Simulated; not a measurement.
A plane-wave DFT run (scalar-relativistic PAW potentials unless the input names others): input and command.

```yaml
crystal:
  lattice:
    - [3.5508237964, 0.0, 0.0]
    - [0.0, 3.5508237964, 0.0]
    - [1.7754118982, 1.7754118982, 2.5108115853]
  atoms:
    - { symbol: Ag, position: [0.0, 0.0, 0.0] }
    - { symbol: F, position: [0.5, 0.5, 0.0] }
basis:
  ecutwfc: "30 meV"
kpoints:
  mp_grid: { grid: [10, 10, 14] }
hamiltonian:
  xc: pbe
scf:
  occupations: { method: gaussian, width: 0.1 }
  max_iter: 80
output:
  forces: true
  eigenvalues: true
  stress: true
```

```bash
dft run input.yaml --threads 1 --pin off --max-ram 3072MiB --backend cpu --events-out ev --progress --plain --runs-dir out
```

**Question.** Will this input run?

**Answer.** The program refuses it, because of a cutoff in the wrong unit (basis.ecutwfc: 420 → "30 meV"). With the sound run's settings it is accepted.

Abridged log:
```
Error: inconsistent input (basis.ecutwfc, kpoints): the smallest per-k basis holds n_pw = 0 plane waves (k-point 1, counted from 0 among those solved) but the deck needs at least 14 band(s) per channel, and no run solves more bands than the smallest per-k basis has plane waves; raise basis.ecutwfc until the smallest per-k basis, which caps the automatic band count, holds at least 14 plane waves
```